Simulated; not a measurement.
A calculation with the program of NbRu (ASE script, structure from a POSCAR):

Contents of run.py:

```python
import json

import ase.io
import numpy as np

import dft as az

atoms = ase.io.read("POSCAR", format="vasp")

calculation = (
    az.Crystal.from_ase(atoms)
    .calculation()
    .kpoints(9, 9, 8)
    .functional("r2scan", dispersion="d4")
    .pseudopotentials(kind="paw")
    .scf(extra_bands=6)
    .occupations(method="fermi_dirac", width=0.05)
    .density()
    .potential()
    .output_files(volumetric_format="npy")
    .electron_localization_function()
    .density_of_states(energy_step=0.05, projected=False, nscf_kmesh=(14, 14, 12))
    .forces()
    .stress()
    .band_table(publish=True)
)
outcome = calculation.run(threads=2, events_out="events.jsonl")

report = outcome.report
for line in open("events.jsonl"):
    event = json.loads(line)
    if event["event"] == "scf_iter":
        d = event["data"]
        print(f"SCF {d['iter']:3d}  HF = {d['harris_foulkes_ev']:.6f} eV  dr2 = {d['dr2_ev']:.2e} eV")
    elif event["event"] in ("relax_step", "md_step"):
        d = event["data"]
        print(f"{event['event']} {d['step']:3d}  E = {d['lagrangian_ev']:.6f} eV")
np.set_printoptions(precision=5, suppress=True, linewidth=110)
print("converged:", report["converged"], "after", report["n_iterations"], "iterations")
print(f"free energy {report['free_energy_ev']:.6f} eV, Fermi level {report['fermi_energy_ev']:.4f} eV")
for key in ("band_edges_ev", "magnetization_mub", "site_moments_mub", "site_moments_nc_mub", "forces_ev_ang",
                "stress_gpa", "kpoints_frac", "eigenvalues_ev"):
    if report.get(key) is not None:
        print(key, np.array(report[key]), sep="\n")
```

POSCAR

```
NbRu
1.0
    3.0000000000      0.0000000000      0.0000000000
    0.0000000000      3.0000000000      0.0000000000
    0.0000000000      0.0000000000      3.3800000000
Ru Nb
1 1
Direct
    0.5000000000      0.5000000000      0.5000000000
    0.0000000000      0.0000000000      0.0000000000
```

Potentials or basis: built-in PAW.

Launch:

```sh
$ python run.py
```

Q: Write the same calculation in another form: native input, structure typed inline.

A: As run:

File input.yaml:

```yaml
crystal:
  lattice:
    - [3.0, 0.0, 0.0]
    - [0.0, 3.0, 0.0]
    - [0.0, 0.0, 3.38]
  atoms:
    - { symbol: Ru, position: [0.5, 0.5, 0.5] }
    - { symbol: Nb, position: [0.0, 0.0, 0.0] }
hamiltonian:
  xc: r2scan
  pseudopotentials: { kind: paw }
  dispersion: d4
kpoints:
  mp_grid: { grid: [9, 9, 8] }
scf:
  occupations: { method: fermi_dirac, width: 0.05 }
  n_extra_bands: 6
output:
  forces: true
  stress: true
  eigenvalues: true
  dos: { projected: false, de: 0.05, nscf_kmesh: { grid: [14, 14, 12] } }
```

Potentials or basis: built-in PAW.

Command:

```bash
$ dft run input.yaml --threads 2 --pin off --max-ram 5120MiB --backend cpu --events-out ev --progress --plain --runs-dir out
```

Both were run:

|  | ASE script, structure from a POSCAR | native input, structure typed inline |
| --- | --- | --- |
| Pressure | 8.5 GPa | 8.5 GPa |
| Band gap on the k mesh | none (metal or under the smearing width) | none (metal or under the smearing width) |
| Density of states at the Fermi level | 2.21 states/eV per cell | 2.21 states/eV per cell |

Keys that steer only the numerical path or the files written may differ.

Caveat: pairwise dispersion overbinds metals, which lowers pressure and volume; the PAW data sets come from PBE, with cores solved anew for the run's functional, which leaves a small shift of forces and pressure.

Run times: of two timed runs behind this (inputs of 2 atoms), the shorter took 7.1 s of wall time and the longer 8.2 s, on 2 threads of Arm Neoverse V1. The hosts were shared, and the program was a development build.
